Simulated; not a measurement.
# In2S3: one candidate structure, part 2 of 3

Where does In2S3 go from the start given, structure reported for this formula (R-3c, No. 167)?

DFT PBE, scalar-relativistic, plane waves, PAW. Earlier steps stand in the parts before.

## Step 3: A loose first relaxation

Input file input.yaml:

```yaml
crystal:
  lattice:
    - [3.2805015861, 1.8939984738, 5.85667]
    - [-3.2805015861, 1.8939984738, 5.85667]
    - [0.0, -3.7879969476, 5.85667]
  atoms:
    - { symbol: In, position: [0.855, 0.855, 0.855] }
    - { symbol: In, position: [0.645, 0.645, 0.645] }
    - { symbol: In, position: [0.145, 0.145, 0.145] }
    - { symbol: In, position: [0.355, 0.355, 0.355] }
    - { symbol: S, position: [0.06, 0.44, 0.75] }
    - { symbol: S, position: [0.75, 0.06, 0.44] }
    - { symbol: S, position: [0.44, 0.75, 0.06] }
    - { symbol: S, position: [0.94, 0.56, 0.25] }
    - { symbol: S, position: [0.25, 0.94, 0.56] }
    - { symbol: S, position: [0.56, 0.25, 0.94] }
basis:
  ecutwfc: 420
kpoints:
  mp_grid: { grid: [3, 3, 3] }
hamiltonian:
  xc: pbe
scf:
  occupations: { method: gaussian, width: 0.1 }
  lower_state_search: "off"
output:
  forces: true
  stress: true
  eigenvalues: true
relax:
  adjacent_minimum: "off"
  f_tol: 0.04
  max_steps: 70
  cell: { stress_tol: 0.4 }
```

Command:

```
dft run input.yaml --threads 1 --pin off --max-ram 2560MiB --backend cpu --events-out ev --progress --plain --runs-dir out
```

Log:

```text
Warning: RAYON_NUM_THREADS=1 ignored (pool sized by the plan → 1); use --threads N
Engine: dft, x86_64-unknown-linux-gnu
Pseudopotentials: kind: paw
Pseudopotential: In, paw, valence charge 13, recommended cutoff 420 eV (normal), In.paw
Pseudopotential: S, paw, valence charge 6, recommended cutoff 420 eV (normal), S.paw
Functional definition: PBE
  parameter kappa = 0.804
  parameter beta = 0.06672455060314922
  exchange = pbe_x(kappa = kappa, mu = beta*pi^2/3)
  correlation = pbe_c(beta = beta)
Crystal: 10 atoms, lattice volume = 218.334 Å³
Basis set: ecut = 420 eV, 4243 PW (Γ), exchange–correlation on 96×96×96 points (8 copies of the dense FFT grid, shifted against one another)
Bands: 54, of which v1, the nominal top of the filled ones, is band 44 counted from 1 (43 counted from 0)
Symmetry: 12 space group operations
Space group: R-3c (ITA 167), of the structure as read, at distance tolerance 6.0e-5 Å
k-points: 6 of 27
Non-local potential: In, projectors of the file, l = 0: 2, l = 1: 2, l = 2: 2, l = 3: 2
Non-local potential: S, projectors of the file, l = 0: 2, l = 1: 2, l = 2: 2
PAW form: soft (Blöchl's): semilocal exchange-correlation on the pseudo side does not see the compensation charge
PAW one-centre angular grid: In, 590 points (default); XC on 64 Gauss nodes
PAW one-centre angular grid: S, 110 points (default); XC on 64 Gauss nodes
Initial density: superposition of atomic densities (neutral atoms: chi_scale 0, normalization atom), corrected by the library's trained network
Initial wavefunctions: pseudopotential atomic-orbital guess
Functional: x = pbe(κ = 0.804, μ = 0.2195149727645171), c = pbe(β = 0.06672455060314922)
SCF iter   1: F=—  HF=-27808.745409 eV  |F-HF|=—  |Δ(HF+E_count)|=         —  Δρ=1.11e-3  dr2=1.82e-3  ethr=1.77e-3  ⟨swp⟩=8.5  Hψ=1370  notcnv=0  defer=3
preconditioner: auto → Resta (q_TF=auto, 2.345 Å⁻¹)  ε∞=4.1  [insulator: Δε(μ)=0.616 eV  Ē_g=13.398 eV  σ=0.100 eV  W_gap=1.00  n_scr=58 (ndim 8)  ℏωp=23.6 eV  f_vac=0.014  D(μ)=0.00/eV (n_scr^D=0)  ε∞_Penn≈4.1]
SCF iter   2: F=—  HF=-27808.746772 eV  |F-HF|=—  |Δ(HF+E_count)|=   1.36e-3  Δρ=6.42e-4  dr2=5.76e-4  ethr=2.07e-6  ⟨swp⟩=2.0  Hψ=642  notcnv=0  defer=3
SCF iter   3: F=—  HF=-27808.747285 eV  |F-HF|=—  |Δ(HF+E_count)|=   5.14e-4  Δρ=1.09e-4  dr2=2.71e-5  ethr=6.54e-7  ⟨swp⟩=2.0  Hψ=437  notcnv=0  defer=3
SCF iter   4: F=—  HF=-27808.747176 eV  |F-HF|=—  |Δ(HF+E_count)|=   1.09e-4  Δρ=4.75e-5  dr2=5.97e-6  ethr=3.08e-8  ⟨swp⟩=2.0  Hψ=473  notcnv=0  defer=3
SCF iter   5: F=—  HF=-27808.747182 eV  |F-HF|=—  |Δ(HF+E_count)|=   6.46e-6  Δρ=1.16e-5  dr2=5.63e-7  ethr=6.79e-9  ⟨swp⟩=2.0  Hψ=434  notcnv=0  defer=3
SCF iter   6: F=-27808.747183 eV  HF=-27808.747183 eV  |F-HF|=5.98e-8  |Δ(HF+E_count)|=   7.19e-7  Δρ=4.97e-6  dr2=5.87e-8  ethr=1.14e-10  ⟨swp⟩=10.5  Hψ=1499  notcnv=0
SCF 1 converged in 6 iterations: F = -27808.747183 eV  dr2 = 5.87e-8
relax step   1: F+E_penalty+E_count = -27808.74718313 eV  Δ(F+E_penalty+E_count) = +0.000e0 eV  max|allowed force component| = 6.797e-1 eV/Å  Δτ_max = 0.0000 Å  P = +3.940 GPa  Ω = 218.334 Å³  (6 SCF iters, dr2 threshold 1.00e-7 eV, accepted)
Crystal: 10 atoms, lattice volume = 231.640 Å³
Basis set: ecut = 420 eV, 4491 PW (Γ), exchange–correlation on 96×96×96 points (8 copies of the dense FFT grid, shifted against one another)
Initial density: handed on by an earlier stage of this run
Initial wavefunctions: those handed on with the density
iter 1 solved again at ethr=1.82e-4 eV; its pass at ethr=3.10e-3 eV (dr2=1.60e-1 eV) is discarded
SCF iter   1: F=—  HF=-27808.847817 eV  |F-HF|=—  |Δ(HF+E_count)|=         —  Δρ=1.07e-2  dr2=1.62e-1  ethr=1.82e-4  ⟨swp⟩=1.2  Hψ=1885  notcnv=0
preconditioner: auto → Resta (q_TF=auto, 2.322 Å⁻¹)  ε∞=4.1  [insulator: Δε(μ)=0.176 eV  Ē_g=13.086 eV  σ=0.100 eV  W_gap=0.68  n_scr=58 (ndim 8)  ℏωp=22.9 eV  f_vac=0.029  D(μ)=1.09/eV (n_scr^D=0)  ε∞_Penn≈4.1]
SCF iter   2: F=—  HF=-27808.812773 eV  |F-HF|=—  |Δ(HF+E_count)|=   3.50e-2  Δρ=5.00e-3  dr2=3.29e-2  ethr=1.82e-4  ⟨swp⟩=2.5  Hψ=590  notcnv=0
SCF iter   3: F=—  HF=-27808.811292 eV  |F-HF|=—  |Δ(HF+E_count)|=   1.48e-3  Δρ=1.07e-3  dr2=1.93e-3  ethr=3.73e-5  ⟨swp⟩=2.5  Hψ=613  notcnv=0
SCF iter   4: F=—  HF=-27808.811867 eV  |F-HF|=—  |Δ(HF+E_count)|=   5.75e-4  Δρ=1.58e-4  dr2=5.44e-5  ethr=2.20e-6  ⟨swp⟩=2.8  Hψ=522  notcnv=0
SCF iter   5: F=—  HF=-27808.811798 eV  |F-HF|=—  |Δ(HF+E_count)|=   6.94e-5  Δρ=5.11e-5  dr2=6.07e-6  ethr=6.18e-8  ⟨swp⟩=2.0  Hψ=576  notcnv=0
SCF iter   6: F=-27808.811805 eV  HF=-27808.811805 eV  |F-HF|=5.41e-7  |Δ(HF+E_count)|=   6.84e-6  Δρ=1.31e-5  dr2=6.15e-7  ethr=1.14e-9  ⟨swp⟩=7.2  Hψ=1370  notcnv=0
SCF 2 converged in 6 iterations: F = -27808.811805 eV  dr2 = 6.15e-7
relax step   2: F+E_penalty+E_count = -27808.81180509 eV  Δ(F+E_penalty+E_count) = -6.462e-2 eV  max|allowed force component| = 5.502e-1 eV/Å  Δτ_max = 0.1771 Å  P = -0.550 GPa  Ω = 231.640 Å³  energy of the carried Pulay correction = -3.185e-3 eV  (6 SCF iters, dr2 threshold 1.00e-6 eV, accepted)
Crystal: 10 atoms, lattice volume = 230.227 Å³
Basis set: ecut = 420 eV, 4471 PW (Γ), exchange–correlation on 96×96×96 points (8 copies of the dense FFT grid, shifted against one another)
iter 1 solved again at ethr=5.01e-5 eV; its pass at ethr=3.10e-3 eV (dr2=4.41e-2 eV) is discarded
SCF iter   1: F=—  HF=-27809.022065 eV  |F-HF|=—  |Δ(HF+E_count)|=         —  Δρ=5.92e-3  dr2=4.46e-2  ethr=5.01e-5  ⟨swp⟩=2.0  Hψ=1846  notcnv=0
preconditioner: auto → Resta (q_TF=auto, 2.324 Å⁻¹)  ε∞=4.0  [insulator: Δε(μ)=0.311 eV  Ē_g=13.149 eV  σ=0.100 eV  W_gap=0.96  n_scr=58 (ndim 8)  ℏωp=23.0 eV  f_vac=0.021  D(μ)=0.17/eV (n_scr^D=0)  ε∞_Penn≈4.0]
SCF iter   2: F=—  HF=-27809.011327 eV  |F-HF|=—  |Δ(HF+E_count)|=   1.07e-2  Δρ=2.72e-3  dr2=8.78e-3  ethr=5.01e-5  ⟨swp⟩=2.2  Hψ=450  notcnv=0
SCF iter   3: F=—  HF=-27809.010736 eV  |F-HF|=—  |Δ(HF+E_count)|=   5.91e-4  Δρ=5.65e-4  dr2=5.39e-4  ethr=9.97e-6  ⟨swp⟩=3.0  Hψ=652  notcnv=0
SCF iter   4: F=—  HF=-27809.010715 eV  |F-HF|=—  |Δ(HF+E_count)|=   2.15e-5  Δρ=7.21e-5  dr2=9.86e-6  ethr=6.12e-7  ⟨swp⟩=3.0  Hψ=524  notcnv=0
SCF iter   5: F=—  HF=-27809.010722 eV  |F-HF|=—  |Δ(HF+E_count)|=   7.11e-6  Δρ=2.05e-5  dr2=1.17e-6  ethr=1.14e-9  ⟨swp⟩=8.2  Hψ=1456  notcnv=0
SCF iter   6: F=-27809.010723 eV  HF=-27809.010723 eV  |F-HF|=8.50e-8  |Δ(HF+E_count)|=   4.88e-7  Δρ=6.70e-6  dr2=1.45e-7  ethr=1.14e-9  ⟨swp⟩=5.0  Hψ=1120  notcnv=0
SCF 3 converged in 6 iterations: F = -27809.010723 eV  dr2 = 1.45e-7
relax step   3: F+E_penalty+E_count = -27809.01072261 eV  Δ(F+E_penalty+E_count) = -1.989e-1 eV  max|allowed force component| = 1.416e-1 eV/Å  Δτ_max = 0.0970 Å  P = -0.404 GPa  Ω = 230.227 Å³  energy of the carried Pulay correction = -2.856e-3 eV  (6 SCF iters, dr2 threshold 1.00e-6 eV, accepted)
Crystal: 10 atoms, lattice volume = 228.691 Å³
Basis set: ecut = 420 eV, 4447 PW (Γ), exchange–correlation on 96×96×96 points (8 copies of the dense FFT grid, shifted against one another)
iter 1 solved again at ethr=4.38e-6 eV; its pass at ethr=3.10e-3 eV (dr2=3.85e-3 eV) is discarded
SCF iter   1: F=—  HF=-27809.022257 eV  |F-HF|=—  |Δ(HF+E_count)|=         —  Δρ=1.41e-3  dr2=4.07e-3  ethr=4.38e-6  ⟨swp⟩=3.0  Hψ=1532  notcnv=0
preconditioner: auto → Resta (q_TF=auto, 2.327 Å⁻¹)  ε∞=4.1  [insulator: Δε(μ)=0.340 eV  Ē_g=13.184 eV  σ=0.100 eV  W_gap=0.98  n_scr=58 (ndim 8)  ℏωp=23.0 eV  f_vac=0.021  D(μ)=0.11/eV (n_scr^D=0)  ε∞_Penn≈4.1]
SCF iter   2: F=—  HF=-27809.020939 eV  |F-HF|=—  |Δ(HF+E_count)|=   1.32e-3  Δρ=4.81e-4  dr2=3.73e-4  ethr=4.38e-6  ⟨swp⟩=2.2  Hψ=489  notcnv=0
SCF iter   3: F=—  HF=-27809.020731 eV  |F-HF|=—  |Δ(HF+E_count)|=   2.08e-4  Δρ=1.14e-4  dr2=2.39e-5  ethr=4.24e-7  ⟨swp⟩=2.0  Hψ=545  notcnv=0
SCF iter   4: F=-27809.020742 eV  HF=-27809.020741 eV  |F-HF|=3.67e-7  |Δ(HF+E_count)|=   1.01e-5  Δρ=1.53e-5  dr2=6.08e-7  ethr=1.14e-9  ⟨swp⟩=5.3  Hψ=1554  notcnv=0
SCF 4 converged in 4 iterations: F = -27809.020742 eV  dr2 = 6.08e-7
relax step   4: F+E_penalty+E_count = -27809.02074165 eV  Δ(F+E_penalty+E_count) = -1.002e-2 eV  max|allowed force component| = 6.795e-2 eV/Å  Δτ_max = 0.0151 Å  P = +0.073 GPa  Ω = 228.691 Å³  energy of the carried Pulay correction = -2.495e-3 eV  (4 SCF iters, dr2 threshold 1.00e-6 eV, accepted)
Crystal: 10 atoms, lattice volume = 229.466 Å³
Basis set: ecut = 420 eV, 4461 PW (Γ), exchange–correlation on 96×96×96 points (8 copies of the dense FFT grid, shifted against one another)
iter 1 solved again at ethr=1.13e-5 eV; its pass at ethr=3.10e-3 eV (dr2=9.94e-3 eV) is discarded
SCF iter   1: F=—  HF=-27809.026113 eV  |F-HF|=—  |Δ(HF+E_count)|=         —  Δρ=2.62e-3  dr2=9.84e-3  ethr=1.13e-5  ⟨swp⟩=1.3  Hψ=1583  notcnv=0
preconditioner: auto → Resta (q_TF=auto, 2.326 Å⁻¹)  ε∞=4.0  [insulator: Δε(μ)=0.332 eV  Ē_g=13.182 eV  σ=0.100 eV  W_gap=0.97  n_scr=58 (ndim 8)  ℏωp=23.0 eV  f_vac=0.023  D(μ)=0.12/eV (n_scr^D=0)  ε∞_Penn≈4.0]
SCF iter   2: F=—  HF=-27809.022666 eV  |F-HF|=—  |Δ(HF+E_count)|=   3.45e-3  Δρ=9.64e-4  dr2=1.08e-3  ethr=1.12e-5  ⟨swp⟩=2.0  Hψ=453  notcnv=0
SCF iter   3: F=—  HF=-27809.022477 eV  |F-HF|=—  |Δ(HF+E_count)|=   1.89e-4  Δρ=2.32e-4  dr2=1.26e-4  ethr=1.23e-6  ⟨swp⟩=2.0  Hψ=452  notcnv=0
SCF iter   4: F=—  HF=-27809.022373 eV  |F-HF|=—  |Δ(HF+E_count)|=   1.04e-4  Δρ=3.41e-5  dr2=5.07e-6  ethr=1.43e-7  ⟨swp⟩=2.3  Hψ=490  notcnv=0
SCF iter   5: F=—  HF=-27809.022376 eV  |F-HF|=—  |Δ(HF+E_count)|=   3.23e-6  Δρ=1.03e-5  dr2=4.03e-7  ethr=5.77e-9  ⟨swp⟩=2.5  Hψ=587  notcnv=0
SCF iter   6: F=-27809.022377 eV  HF=-27809.022377 eV  |F-HF|=5.42e-8  |Δ(HF+E_count)|=   5.62e-7  Δρ=2.70e-6  dr2=3.35e-8  ethr=3.28e-10  ⟨swp⟩=6.3  Hψ=1187  notcnv=0
SCF 5 converged in 6 iterations: F = -27809.022377 eV  dr2 = 3.35e-8
relax step   5: F+E_penalty+E_count = -27809.02237705 eV  Δ(F+E_penalty+E_count) = -1.635e-3 eV  max|allowed force component| = 2.251e-2 eV/Å  Δτ_max = 0.0307 Å  P = -0.091 GPa  Ω = 229.466 Å³  energy of the carried Pulay correction = -2.677e-3 eV  (6 SCF iters, dr2 threshold 2.89e-7 eV, accepted)
Initial wavefunctions: pseudopotential atomic-orbital guess (no wavefunctions were taken with the density)
iter 1 solved again at ethr=1.34e-7 eV; its pass at ethr=3.10e-3 eV (dr2=1.18e-4 eV) is discarded
SCF iter   1: F=—  HF=-27809.025064 eV  |F-HF|=—  |Δ(HF+E_count)|=         —  Δρ=7.75e-5  dr2=2.58e-6  ethr=1.34e-7  ⟨swp⟩=3.0  Hψ=2349  notcnv=0
preconditioner: auto → Resta (q_TF=auto, 2.326 Å⁻¹)  ε∞=4.0  [insulator: Δε(μ)=0.331 eV  Ē_g=13.180 eV  σ=0.100 eV  W_gap=0.97  n_scr=58 (ndim 8)  ℏωp=23.0 eV  f_vac=0.023  D(μ)=0.13/eV (n_scr^D=0)  ε∞_Penn≈4.0]
SCF iter   2: F=—  HF=-27809.024941 eV  |F-HF|=—  |Δ(HF+E_count)|=   1.23e-4  Δρ=3.64e-5  dr2=5.28e-7  ethr=2.93e-9  ⟨swp⟩=2.0  Hψ=444  notcnv=0
SCF iter   3: F=—  HF=-27809.024942 eV  |F-HF|=—  |Δ(HF+E_count)|=   1.61e-6  Δρ=8.26e-6  dr2=4.22e-8  ethr=6.00e-10  ⟨swp⟩=2.0  Hψ=528  notcnv=0
SCF iter   4: F=-27809.024942 eV  HF=-27809.024942 eV  |F-HF|=1.83e-9  |Δ(HF+E_count)|=   7.95e-8  Δρ=5.53e-7  dr2=1.10e-9  ethr=7.27e-12  ⟨swp⟩=7.0  Hψ=1327  notcnv=0
SCF 6 converged in 4 iterations: F = -27809.024942 eV  dr2 = 1.10e-9
relax step   6: F+E_penalty+E_count = -27809.02494223 eV  Δ(F+E_penalty+E_count) = -2.565e-3 eV  max|allowed force component| = 2.255e-2 eV/Å  Δτ_max = 0.0000 Å  P = -0.097 GPa  Ω = 229.466 Å³  stress off target by 3.68e-1 GPa  SCF on the basis re-selected at this cell (its energy is not comparable with the rows above)  (4 SCF iters)
basis re-selected at this cell: Δ(F+E_penalty+E_count) = -2.565e-3 eV, ΔP = -0.006 GPa vs the last step (what re-selecting the basis moved, of the pressure what is left beyond the Pulay correction that the steps carried, after the strain that the cell walked since its last selection, with what the two solves' SCF thresholds leave and, on support functions, any second-order correction that the steps lacked; it is no measure of the basis error at this ecutwfc). This SCF's stress stands 3.68e-1 GPa from its target on what of the cell is left free (relax.cell.stress_tol is 4.00e-1 GPa) and its largest allowed force component is 2.25e-2 eV/Å (relax.f_tol is 4.00e-2 eV/Å): within both
SCF converged after 4 iterations
Free energy (F): -27809.024942 eV
Harris-Foulkes:  -27809.024942 eV  (|F-HF|=1.83e-9)
Internal energy: -27809.024305 eV  (E = F + TS)
E sigma→0 (E₀):  -27809.024623 eV
Entropy (-TS):   -0.000638 eV (-0.064 meV/atom)
Fermi energy:    6.554663 eV
--- Per-component energies (eV) ---
  E_band       = -201.211097
  E_kinetic    = 1611.483217
  E_local      = -5893.950213  (includes V_loc(G=0)·N_el)
  E_nonlocal   = 1647.156495
  E_hartree    = 2305.573172
  E_xc         = -1438.132130
  E_vxc        = -915.173497  (∫ρ·V_xc dr)
  E_paw        = -20233.929004  (= ΣΔE_a)
  E_vpaw       = -1261.873328  (= ΣTr[D̂ρ^β])
  E_aug_tail   = 0.000114  (compensation charges beyond the density's cutoff)
  E_ewald      = -5807.225956
  E_smearing   = -0.000638  (= −TS)
  E_closure    = -0.000000  (closes the sum)
  Σ components = -27809.024942   (vs F -27809.024942, Δ=0.00e0)
--- Forces (eV/Å), atoms counted from 1 ---
  atom   1  In    -0.00000000    -0.00000000    -0.00782802
  atom   2  In     0.00000000    -0.00000000     0.00782802
  atom   3  In     0.00000000    -0.00000000     0.00782802
  atom   4  In    -0.00000000     0.00000000    -0.00782802
  atom   5  S     -0.02254509     0.00000000     0.00000000
  atom   6  S      0.01127254    -0.01952462     0.00000000
  atom   7  S      0.01127254     0.01952462     0.00000000
  atom   8  S      0.02254509    -0.00000000    -0.00000000
  atom   9  S     -0.01127254     0.01952462    -0.00000000
  atom  10  S     -0.01127254    -0.01952462    -0.00000000
  max |Σ_I F_I| component: 8.67e-18 eV/Å
--- Stress (GPa, compression-positive) ---
        0.038905       0.000000      -0.000000
        0.000000       0.038905      -0.000000
       -0.000000      -0.000000      -0.367737
  P = ⅓ Tr σ = -0.0966 GPa (-0.966 kbar)
--- Band table (eV; the first three rows and the last of 6) ---
  k-point 0: bands = ["-7.6209", "-7.6209", "-7.4177", "-7.4177", "-7.2902", "-7.2902", "-7.2747", "-7.2641", "-7.2641", "-7.2237", "-7.1703", "-7.1703", "-7.1662", "-7.1662", "-7.1660", "-7.1620", "-7.1620", "-7.1341", "-7.1341", "-7.1256", "-6.4829", "-4.9590", "-4.6782", "-4.6782", "-4.0677", "-4.0677", "0.1701", "0.5579", "2.1642", "2.3897", "2.3897", "2.9721", "3.5862", "3.5862", "3.9376", "5.5144", "5.5144", "5.8435", "5.8874", "5.8874", "6.1838", "6.1838", "6.2514", "6.2514", "6.6962", "8.7332", "9.3432", "11.2907", "11.3388", "11.3388", "11.5856", "11.5856", "12.3357", "12.9778"]
  k-point 1: bands = ["-7.5991", "-7.5682", "-7.4633", "-7.4561", "-7.3720", "-7.2959", "-7.2600", "-7.2543", "-7.2229", "-7.2206", "-7.1860", "-7.1843", "-7.1767", "-7.1765", "-7.1605", "-7.1472", "-7.1459", "-7.1413", "-7.1290", "-7.1287", "-6.1108", "-5.2404", "-4.6553", "-4.6456", "-4.3571", "-4.2103", "0.5956", "1.0264", "1.1709", "2.6100", "3.2105", "3.4998", "3.7744", "4.0792", "4.5610", "4.6736", "4.7206", "5.0389", "5.5537", "5.5614", "5.7294", "5.7431", "6.2488", "6.3655", "8.5951", "8.7215", "9.2109", "10.0395", "11.3533", "11.4776", "12.0786", "12.1180", "12.4573", "12.7531"]
  k-point 2: bands = ["-7.6632", "-7.5280", "-7.5260", "-7.3991", "-7.3367", "-7.2900", "-7.2675", "-7.2506", "-7.2199", "-7.2167", "-7.1955", "-7.1847", "-7.1828", "-7.1773", "-7.1576", "-7.1526", "-7.1379", "-7.1371", "-7.1319", "-7.1307", "-5.9961", "-4.9996", "-4.9730", "-4.7267", "-4.6059", "-4.0470", "0.7578", "1.1124", "1.7073", "2.8770", "3.0222", "3.2610", "3.5267", "3.7982", "4.1180", "4.4757", "5.0365", "5.0600", "5.5422", "5.6564", "5.7157", "5.9496", "5.9567", "6.2357", "8.6938", "8.9931", "9.5687", "9.9871", "11.4221", "11.4865", "11.4870", "12.3678", "12.5741", "12.5902"]
  k-point 5: bands = ["-7.6317", "-7.5915", "-7.4672", "-7.3908", "-7.3489", "-7.3347", "-7.2638", "-7.2483", "-7.2245", "-7.2185", "-7.1949", "-7.1885", "-7.1846", "-7.1704", "-7.1519", "-7.1486", "-7.1424", "-7.1401", "-7.1300", "-7.1297", "-5.6155", "-5.4276", "-5.1330", "-4.8315", "-4.2018", "-4.1927", "0.9920", "1.4480", "1.6889", "2.0607", "3.1374", "3.5152", "3.7938", "3.9763", "4.3630", "4.4877", "4.6067", "5.0102", "5.4078", "5.4090", "5.7343", "5.8036", "6.0156", "6.0716", "8.8469", "8.9193", "9.6911", "9.8289", "11.4693", "11.5982", "12.0072", "12.1514", "12.6192", "12.6656"]
--- Relaxed structure (5 steps of the walk, 5 accepted, 1 SCFs on fresh bases) ---
  F+E_penalty+E_count = -27809.02494223 eV   max|allowed force component| = 2.255e-2 eV/Å   (the final SCF, on the basis selected at the relaxed cell)
  cell:  # Å, volume = 229.4661 Å³
    - [3.3263343358747326, 1.9204600242319716, 5.986817672188463]
    - [-3.3263343358747326, 1.9204600242319716, 5.986817672188463]
    - [1.6234402213693544e-33, -3.840920048463943, 5.986817672188463]
  atoms:
    - { symbol: In, position: [0.8547132653545889, 0.8547132653545889, 0.8547132653545889] }
    - { symbol: In, position: [0.6452867346454112, 0.6452867346454112, 0.6452867346454112] }
    - { symbol: In, position: [0.14528673464541114, 0.14528673464541114, 0.14528673464541114] }
    - { symbol: In, position: [0.35471326535458886, 0.35471326535458886, 0.35471326535458886] }
    - { symbol: S, position: [0.04855847956762405, 0.45144152043237584, 0.75] }
    - { symbol: S, position: [0.75, 0.04855847956762405, 0.45144152043237584] }
    - { symbol: S, position: [0.45144152043237584, 0.7499999999999999, 0.0485584795676241] }
    - { symbol: S, position: [0.9514415204323758, 0.5485584795676243, 0.25000000000000006] }
    - { symbol: S, position: [0.25000000000000006, 0.9514415204323758, 0.5485584795676242] }
    - { symbol: S, position: [0.5485584795676242, 0.2500000000000001, 0.9514415204323758] }
```

It took 44 s on 1 thread of Intel Xeon Platinum 8488C (Sapphire Rapids), shared host; peak memory 0.53 GiB.

Relaxation path:

```csv
step,E - E(step 1) (eV/cell),largest force component (eV/Å),pressure (GPa),volume (Å³)
1,0.0000,0.6797,3.94,218.33
2,-0.0646,0.5502,-0.55,231.64
3,-0.2635,0.1416,-0.40,230.23
4,-0.2736,0.0679,0.07,228.69
5,-0.2752,0.0225,-0.09,229.47
6,-0.2778,0.0225,-0.10,229.47
```

Step 1 is the start. Step 6 repeats the geometry before it on a plane-wave basis chosen anew for that cell, so its energy need not be comparable with the rows above.

Lengths and angles in the start's conventional setting:

|  | before | after | change |
| --- | --- | --- | --- |
| a (Å) | 6.561 | 6.653 | +1.4 % |
| b (Å) | 6.561 | 6.653 | +1.4 % |
| c (Å) | 17.570 | 17.960 | +2.2 % |
| volume (Å³/atom) | 21.83 | 22.95 | +5.1 % |
| shortest distance (Å) | 2.513 | 2.593 | +3.2 % |
| space group (0.01 Å) | R-3c | R-3c | same |

The run keeps the 12 symmetry operations of the start, so it could not have lowered the symmetry.

(Continued in part 3 of 3.)
